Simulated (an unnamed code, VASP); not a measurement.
# SnO2: VASP beside the unnamed code, part 2 of 3

Aim: how closely do two programs agree when they are given the same cell, functional and k mesh? Of the first pair: The cell is taken from a series of runs on this material, whose earlier steps may have relaxed, scaled, displaced or heated it; both programs get it as it stands.

VASP 6.6.1 and the unnamed code.

So far: The structure; VASP: single point, PBE, pair 1.

## Step 3: unnamed code: single point, PBE, pair 1

Level of this step: the unnamed code beside VASP: Kohn-Sham DFT, plane waves, PBE (unnamed code).

The unnamed code runs on its default PAW (the set named soft_2) files.

The same cell, functional, mesh and smearing now go to the unnamed code, which takes its cutoff from its data sets.

Input file input.yaml:

```yaml
crystal:
  lattice:
    - [3.1865, 0.0, 0.0]
    - [0.0, 6.700543859, 0.0]
    - [0.0, 0.0, 26.6358856261]
  atoms:
    - { symbol: O, position: [0.0, 0.5, 0.7428313146] }
    - { symbol: Sn, position: [0.5, 0.5, 0.6975394213] }
    - { symbol: Sn, position: [0.0, 0.0, 0.6891598277] }
    - { symbol: O, position: [0.5, 0.8141650479, 0.6995671673] }
    - { symbol: O, position: [0.5, 0.1858349521, 0.6995671673] }
    - { symbol: O, position: [0.0, 0.5, 0.6418116144] }
    - { symbol: O, position: [0.0, 0.0, 0.613315705] }
    - { symbol: Sn, position: [0.5, 0.0, 0.562890193] }
    - { symbol: Sn, position: [0.0, 0.5, 0.562890193] }
    - { symbol: O, position: [0.5, 0.3071, 0.562890193] }
    - { symbol: O, position: [0.5, 0.6929, 0.562890193] }
    - { symbol: O, position: [0.0, 0.0, 0.51436412] }
    - { symbol: O, position: [0.0, 0.5, 0.48563588] }
    - { symbol: Sn, position: [0.5, 0.5, 0.437109807] }
    - { symbol: Sn, position: [0.0, 0.0, 0.437109807] }
    - { symbol: O, position: [0.5, 0.8071, 0.437109807] }
    - { symbol: O, position: [0.5, 0.1929, 0.437109807] }
    - { symbol: O, position: [0.0, 0.5, 0.386684295] }
    - { symbol: O, position: [0.0, 0.0, 0.3581883856] }
    - { symbol: Sn, position: [0.5, 0.0, 0.3024605787] }
    - { symbol: Sn, position: [0.0, 0.5, 0.3108401723] }
    - { symbol: O, position: [0.5, 0.3141650479, 0.3004328327] }
    - { symbol: O, position: [0.5, 0.6858349521, 0.3004328327] }
    - { symbol: O, position: [0.0, 0.0, 0.2571686854] }
kpoints:
  mp_grid: { grid: [6, 4, 1] }
  band_path:
    path:
      - [0.5, 0.0, 0.0]
      - [0.0, 0.0, 0.0]
      - [0.0, 0.5, 0.0]
      - [0.5, 0.5, 0.0]
      - [0.0, 0.0, 0.0]
    npoints: 11
scf:
  occupations: { method: fermi_dirac, width: 0.02 }
  n_extra_bands: 18
hamiltonian:
  xc: pbe
  pseudopotentials: { kind: paw }
output:
  forces: true
  write_potential: true
  volumetric_format: []
  fatbands: true
```

The run is started by

```
$ dft run input.yaml --threads 4 --pin off --max-ram 12288MiB --backend cpu --events-out ev --progress --plain --runs-dir out
```

Numbers of over 12 decimals in the logs are rounded to 6 here.

The log of the run:

```text
scf.n_extra_bands = 18 over 104 filled bands (N_el = 208.0): the run solves 122 bands
Engine: dft, x86_64-unknown-linux-gnu
Pseudopotentials: kind: paw
Pseudopotential: O, paw, valence charge 6, recommended cutoff 420 eV (normal), O.paw
Pseudopotential: Sn, paw, valence charge 14, recommended cutoff 420 eV (normal), Sn.paw
Functional definition: PBE
  parameter kappa = 0.804
  parameter beta = 0.066725
  exchange = pbe_x(kappa = kappa, mu = beta*pi^2/3)
  correlation = pbe_c(beta = beta)
Crystal: 24 atoms, lattice volume = 568.710 Å³
Basis set: ecut = 420 eV, 11153 PW (Γ), exchange–correlation on 48×90×360 points (8 copies of the dense FFT grid, shifted against one another)
Bands: 122, of which v1, the nominal top of the filled ones, is band 104 counted from 1 (103 counted from 0)
Symmetry: 8 space group operations
Space group: Pmma (ITA 51), of the structure as read, at distance tolerance 8.3e-5 Å
k-points: 12 of 24
Non-local potential: O, projectors of the file, l = 0: 2, l = 1: 2, l = 2: 1
Non-local potential: Sn, projectors of the file, l = 0: 2, l = 1: 2, l = 2: 2, l = 3: 2
PAW form: soft (Blöchl's): semilocal exchange-correlation on the pseudo side does not see the compensation charge
PAW one-centre angular grid: O, 110 points (default); XC on 64 Gauss nodes
PAW one-centre angular grid: Sn, 590 points (default); XC on 64 Gauss nodes
Initial density: superposition of atomic densities (neutral atoms: chi_scale 0, normalization atom), corrected by the library's trained network
Initial wavefunctions: pseudopotential atomic-orbital guess
Functional: x = pbe(κ = 0.804, μ = 0.219515), c = pbe(β = 0.066725)
SCF iter   1: F=—  HF=-57268.756709 eV  |F-HF|=—  |Δ(HF+E_count)|=         —  Δρ=2.47e-3  dr2=1.32e-1  ethr=1.77e-3  ⟨swp⟩=7.8  Hψ=6227  notcnv=0  defer=63
preconditioner: auto → Resta (q_TF=auto, 2.307 Å⁻¹)  ε∞=2.5  [insulator: Δε(μ)=0.887 eV  Ē_g=18.086 eV  σ=0.020 eV  W_gap=1.00  n_scr=124 (ndim 8)  ℏωp=22.5 eV  f_vac=0.467  D(μ)=0.00/eV (n_scr^D=0)  ε∞_Penn≈2.5  vacuum switching on, ρ_ref=2.4e-2 e/Å³]
SCF iter   2: F=—  HF=-57268.747031 eV  |F-HF|=—  |Δ(HF+E_count)|=   9.68e-3  Δρ=2.25e-3  dr2=2.61e-2  ethr=6.37e-5  ⟨swp⟩=2.8  Hψ=3071  notcnv=0  defer=143
SCF iter   3: F=—  HF=-57268.743920 eV  |F-HF|=—  |Δ(HF+E_count)|=   3.11e-3  Δρ=8.00e-4  dr2=4.85e-3  ethr=1.25e-5  ⟨swp⟩=2.8  Hψ=2023  notcnv=0  defer=143
SCF iter   4: F=—  HF=-57268.744026 eV  |F-HF|=—  |Δ(HF+E_count)|=   1.06e-4  Δρ=3.42e-4  dr2=6.12e-4  ethr=2.33e-6  ⟨swp⟩=2.8  Hψ=2036  notcnv=0  defer=143
SCF iter   5: F=—  HF=-57268.744232 eV  |F-HF|=—  |Δ(HF+E_count)|=   2.05e-4  Δρ=1.41e-4  dr2=8.23e-5  ethr=2.94e-7  ⟨swp⟩=2.4  Hψ=2071  notcnv=0  defer=140
SCF iter   6: F=—  HF=-57268.744574 eV  |F-HF|=—  |Δ(HF+E_count)|=   3.42e-4  Δρ=3.85e-5  dr2=6.21e-6  ethr=3.96e-8  ⟨swp⟩=2.1  Hψ=2532  notcnv=0  defer=140
SCF iter   7: F=—  HF=-57268.744575 eV  |F-HF|=—  |Δ(HF+E_count)|=   1.46e-6  Δρ=1.62e-5  dr2=1.09e-6  ethr=2.99e-9  ⟨swp⟩=2.2  Hψ=2127  notcnv=0  defer=140
SCF iter   8: F=—  HF=-57268.744576 eV  |F-HF|=—  |Δ(HF+E_count)|=   1.16e-6  Δρ=5.06e-6  dr2=1.17e-7  ethr=5.25e-10  ⟨swp⟩=2.1  Hψ=2113  notcnv=0  defer=140
SCF iter   9: F=-57268.744576 eV  HF=-57268.744576 eV  |F-HF|=1.01e-8  |Δ(HF+E_count)|=   1.60e-7  Δρ=2.45e-6  dr2=2.72e-8  ethr=4.81e-11  ⟨swp⟩=24.3  Hψ=14348  notcnv=0
SCF 1 converged in 9 iterations: F = -57268.744576 eV  dr2 = 2.72e-8
  greatest PAW one-centre occupation: 0.996 electrons in one spin orbital (limit 2), on the Sn atom at site 14 (counted from 0), in its partial waves of l = 2
NSCF: frozen V_eff on 45 k-points
WARN: The output density's exchange-correlation potential varies sharply where the density is thin. Do not read a vacuum level from v_tot or v_xc, or from such a field of the output density. On a cell that repeats whose density bears no net charge and no dipole along the vacuum's axis use v_es (v_loc + v_h of the components); under efield.dipole_correction with no amplitude use v_es + v_field, which holds any externa [...]
SCF converged after 9 iterations
Free energy (F): -57268.744576 eV
Harris-Foulkes:  -57268.744576 eV  (|F-HF|=1.01e-8)
Internal energy: -57268.744576 eV  (E = F + TS)
E sigma→0 (E₀):  -57268.744576 eV
Fermi energy:    1.916932 eV
--- Per-component energies (eV) ---
  E_band       = -2228.760218
  E_kinetic    = 4322.218753
  E_local      = -207127.040892  (includes V_loc(G=0)·N_el)
  E_nonlocal   = 536.310320
  E_hartree    = 102922.065200
  E_xc         = -4216.919091
  E_vxc        = -2251.293193  (∫ρ·V_xc dr)
  E_paw        = -35711.188270  (= ΣΔE_a)
  E_vpaw       = -3553.134711  (= ΣTr[D̂ρ^β])
  E_aug_tail   = 0.039280  (compensation charges beyond the density's cutoff)
  E_ewald      = 82005.770123
  E_smearing   = -0.000000  (= −TS)
  E_closure    = -0.000000  (closes the sum)
  Σ components = -57268.744576   (vs F -57268.744576, Δ=0.00e0)
--- Forces (eV/Å), atoms counted from 1 ---
  atom   1  O      0.00000000     0.00000000    -0.00909018
  atom   2  Sn     0.00000000     0.00000000    -0.00999355
  atom   3  Sn     0.00000000     0.00000000    -0.01725379
  atom   4  O      0.00000000     0.00364033     0.00320087
  atom   5  O      0.00000000    -0.00364033     0.00320087
  atom   6  O      0.00000000     0.00000000     0.00559767
  atom   7  O     -0.00000000     0.00000000     0.01297048
  atom   8  Sn     0.00000000     0.00000000    -0.06017896
  atom   9  Sn     0.00000000     0.00000000     1.49665381
  atom  10  O      0.00000000    -0.63306147    -0.12204701
  atom  11  O      0.00000000     0.63306147    -0.12204701
  atom  12  O      0.00000000     0.00000000     0.09743360
  atom  13  O      0.00000000     0.00000000    -0.09743360
  atom  14  Sn     0.00000000     0.00000000     0.06017896
  atom  15  Sn     0.00000000     0.00000000    -1.49665381
  atom  16  O      0.00000000    -0.63306147     0.12204701
  atom  17  O      0.00000000     0.63306147     0.12204701
  atom  18  O     -0.00000000     0.00000000    -0.01297048
  atom  19  O      0.00000000     0.00000000    -0.00559767
  atom  20  Sn     0.00000000     0.00000000     0.00999355
  atom  21  Sn     0.00000000     0.00000000     0.01725379
  atom  22  O      0.00000000     0.00364033    -0.00320087
  atom  23  O      0.00000000    -0.00364033    -0.00320087
  atom  24  O      0.00000000     0.00000000     0.00909018
  max |Σ_I F_I| component: 2.22e-16 eV/Å
--- Band table (eV; the first three rows and the last of 12) ---
  k-point 0: bands = [... 100 lower, 1.0520, 1.0525, 1.4378, 1.4511, 2.2657, 2.7609, 3.6120, 4.7272, ... 14 higher]
  k-point 1: bands = [... 100 lower, 1.0582, 1.0584, 1.3218, 1.3376, 2.7808, 3.0769, 3.8434, 4.8772, ... 14 higher]
  k-point 2: bands = [... 100 lower, 1.0645, 1.0645, 1.2087, 1.2087, 3.4006, 3.4006, 4.4359, 4.4359, ... 14 higher]
  k-point 11: bands = [... 100 lower, 1.1576, 1.1576, 1.4033, 1.4033, 5.4302, 5.4302, 6.7219, 6.7219, ... 14 higher]
```

Elapsed: 94 s, on 4 threads of AMD EPYC (Zen 3), shared host; peak memory 2.6 GiB.

Reading the cycles: dr2 is the Hartree energy of the density residual (eV), the measure of convergence; HF is the Harris–Foulkes estimate of the energy, which meets the free energy F at convergence.

## Step 4: Comparison

Known differences besides the potentials themselves: the cutoff is 420 eV in the unnamed code and 520 eV in VASP. Total energies have different zeros and are not compared.

Compared:

```
              quantity  unnamed  VASP  difference
gap on the k mesh (eV)   0.738  0.715      +0.023
```

Forces on 10 of the 24 atoms, those with the largest forces and the largest differences (eV/Å; atoms numbered as in POSCAR):

```
atom        unnamed x, y, z           VASP x, y, z
  O1   0.000, 0.000, -0.009    0.000, 0.000, 0.063
  O6  0.000, -0.633, -0.122  0.000, -0.649, -0.122
  O7   0.000, 0.633, -0.122   0.000, 0.649, -0.122
  O9   0.000, 0.000, -0.097   0.000, 0.000, -0.066
 O10   0.000, -0.633, 0.122   0.000, -0.649, 0.122
 O11    0.000, 0.633, 0.122    0.000, 0.649, 0.122
 O16    0.000, 0.000, 0.009   0.000, 0.000, -0.063
Sn20    0.000, 0.000, 1.497    0.000, 0.000, 1.478
Sn22   0.000, 0.000, -1.497   0.000, 0.000, -1.478
Sn24    0.000, 0.000, 0.017   0.000, 0.000, -0.020
```

The forces differ by 18 meV/Å r.m.s., which is 6.1 % of the r.m.s. force of 0.292 eV/Å (both taken over all components). A gap on the mesh is an upper bound, since the band edges may lie between its points. Where the cell holds vacuum, a pressure given here is an average over it and none of the material.

## Step 5: unnamed code: relaxation, PBE

The two programs are compared at the cell with which this relaxation starts, whose forces are those of its first step.

The structure compared here is the start of the unnamed-code relaxation; VASP solves that cell, so the two are compared at the walk's first step.

Input file input.yaml:

```yaml
crystal:
  lattice:
    - [3.1865, 0.0, 0.0]
    - [0.0, 6.700543859, 0.0]
    - [0.0, 0.0, 26.6358856261]
  atoms:
    - { symbol: O, position: [0.0, 0.5, 0.737196649] }
    - { symbol: Sn, position: [0.5, 0.5, 0.688670577] }
    - { symbol: Sn, position: [0.0, 0.0, 0.688670577] }
    - { symbol: O, position: [0.5, 0.8071, 0.688670577] }
    - { symbol: O, position: [0.5, 0.1929, 0.688670577] }
    - { symbol: O, position: [0.0, 0.5, 0.640144504] }
    - { symbol: O, position: [0.0, 0.0, 0.611416264] }
    - { symbol: Sn, position: [0.5, 0.0, 0.562890193] }
    - { symbol: Sn, position: [0.0, 0.5, 0.562890193] }
    - { symbol: O, position: [0.5, 0.3071, 0.562890193] }
    - { symbol: O, position: [0.5, 0.6929, 0.562890193] }
    - { symbol: O, position: [0.0, 0.0, 0.51436412] }
    - { symbol: O, position: [0.0, 0.5, 0.48563588] }
    - { symbol: Sn, position: [0.5, 0.5, 0.437109807] }
    - { symbol: Sn, position: [0.0, 0.0, 0.437109807] }
    - { symbol: O, position: [0.5, 0.8071, 0.437109807] }
    - { symbol: O, position: [0.5, 0.1929, 0.437109807] }
    - { symbol: O, position: [0.0, 0.5, 0.388583736] }
    - { symbol: O, position: [0.0, 0.0, 0.359855496] }
    - { symbol: Sn, position: [0.5, 0.0, 0.311329423] }
    - { symbol: Sn, position: [0.0, 0.5, 0.311329423] }
    - { symbol: O, position: [0.5, 0.3071, 0.311329423] }
    - { symbol: O, position: [0.5, 0.6929, 0.311329423] }
    - { symbol: O, position: [0.0, 0.0, 0.262803351] }
kpoints:
  mp_grid: { grid: [6, 4, 1] }
scf:
  occupations: { method: fermi_dirac, width: 0.02 }
  n_extra_bands: 12
hamiltonian:
  xc: pbe
  pseudopotentials: { kind: paw }
output:
  forces: true
  write_potential: true
  volumetric_format: []
relax:
  f_tol: 0.02
  max_steps: 40
  constraints: [{ sites: [7, 8, 9, 10, 11, 12, 13, 14, 15, 16] }]
```

The log of the run:

```text
[...]
Crystal: 24 atoms, lattice volume = 568.710 Å³
Basis set: ecut = 420 eV, 11153 PW (Γ), exchange–correlation on 48×90×360 points (8 copies of the dense FFT grid, shifted against one another)
Bands: 116, of which v1, the nominal top of the filled ones, is band 104 counted from 1 (103 counted from 0)
Symmetry: 8 space group operations
[...]
k-points: 12 of 24
[...]
- { symbol: O, position: [0.0, 0.0, 0.51436412] }
[...]
- { symbol: Sn, position: [0.5, 0.5, 0.437110] }
    - { symbol: Sn, position: [0.0, 0.0, 0.437110] }
[...]
- { symbol: O, position: [0, 0, 0.358188] }
    - { symbol: Sn, position: [0.5, 0, 0.302461] }
    - { symbol: Sn, position: [0, 0.5, 0.310840] }
    - { symbol: O, position: [0.5, 0.314165, 0.300433] }
    - { symbol: O, position: [0.5, 0.685835, 0.300433] }
    - { symbol: O, position: [0, 0, 0.257169] }
[key lines of the parts left out:]
SCF converged after 3 iterations
Free energy (F): -57268.744576 eV
Fermi energy:    1.916929 eV
```

The job ended after 1.8 min (4 threads of AMD EPYC (Zen 3), shared host; peak memory 1.9 GiB).

## Step 6: VASP: single point, PBE, start cell, pair 2

The same cell, functional, mesh and smearing now go to VASP, with its own data sets.

Input file INCAR:

```
SYSTEM = SnO2
PREC = Accurate
ENCUT = 520
EDIFF = 1E-06
NELM = 120
ISMEAR = -1
SIGMA = 0.02
LREAL = .FALSE.
ALGO = Normal
GGA = PE
NBANDS = 128
LORBIT = 11
LWAVE = .FALSE.
LCHARG = .FALSE.
ISIF = 2
LASPH = .TRUE.
GGA_COMPAT = .FALSE.
EFERMI = MIDGAP
KPAR = 4
```

Input file POSCAR:

```
SnO2
1.0
    3.1865000000      0.0000000000      0.0000000000
    0.0000000000      6.7005438590      0.0000000000
    0.0000000000      0.0000000000     26.6358856261
O Sn
16 8
Direct
    0.0000000000      0.5000000105      0.7371966630
    0.5000000000      0.8071000024      0.6886705874
    0.5000000000      0.1929000186      0.6886705874
    0.0000000000      0.5000000105      0.6401445118
    0.0000000000      0.0000000105      0.6114162761
    0.5000000000      0.3071000024      0.5628902004
    0.5000000000      0.6929000186      0.5628902004
    0.0000000000      0.0000000105      0.5143641249
    0.0000000000      0.5000000105      0.4856358892
    0.5000000000      0.8071000024      0.4371098136
    0.5000000000      0.1929000186      0.4371098136
    0.0000000000      0.5000000105      0.3885837379
    0.0000000000      0.0000000105      0.3598555022
    0.5000000000      0.3071000024      0.3113294266
    0.5000000000      0.6929000186      0.3113294266
    0.0000000000      0.0000000105      0.2628033510
    0.5000000000      0.5000000105      0.6886705874
    0.0000000000      0.0000000105      0.6886705874
    0.5000000000      0.0000000105      0.5628902004
    0.0000000000      0.5000000105      0.5628902004
    0.5000000000      0.5000000105      0.4371098136
    0.0000000000      0.0000000105      0.4371098136
    0.5000000000      0.0000000105      0.3113294266
    0.0000000000      0.5000000105      0.3113294266
```

Input file KPOINTS:

```
Automatic mesh
0
Gamma
6 4 1
0 0 0
```

Potentials, in the order of the species: O and Sn_d (PBE family, release 64).

The run is started by

```
$ mpirun -np 4 vasp_std
```

The log of the run:

```text
[banner, memory and clock lines left out]
running    4 mpi-ranks, on    1 nodes
[...]
[... a notice as in an earlier step ...]

 LDA part: xc-table for (Slater+PW92), standard interpolation
 POSCAR, INCAR and KPOINTS ok, starting setup
[...]
entering main loop
       N       E                     dE             d eps       ncg     rms          rms(c)
DAV:   1     0.359672763044E+04    0.35967E+04   -0.90966E+04  3256   0.205E+03
DAV:   2     0.595387553814E+03   -0.30013E+04   -0.28681E+04  3496   0.629E+02
DAV:   3    -0.103308264120E+03   -0.69870E+03   -0.67926E+03  3416   0.282E+02
DAV:   4    -0.169655936311E+03   -0.66348E+02   -0.65251E+02  3648   0.945E+01
[...]
DAV:  24    -0.144982300795E+03   -0.49695E-05   -0.21681E-07  2224   0.112E-03    0.254E-04
DAV:  25    -0.144982302486E+03   -0.16909E-05   -0.60583E-08  2152   0.802E-04    0.185E-04
DAV:  26    -0.144982303306E+03   -0.82056E-06   -0.30075E-08  2136   0.573E-04
   1 F= -.14498230E+03 E0= -.14498230E+03  d E =-.197643E-05
```

[end of part 2 of 3]

[Lines on the potential files, build, host, timing and source positions are cut from VASP's logs without a mark.]

[Logs are printed without paths, hosts, clocks, repeated set-up lines and the standing remarks that a program may print on its own settings, such as how far it seeks lower states.]

[Hosts, paths, dates, database ids (printed as entryN), source tags and the programs' standing remarks are cut or masked in the printed files.]

[VASP runs that did not converge can be left out without a line of their own.]
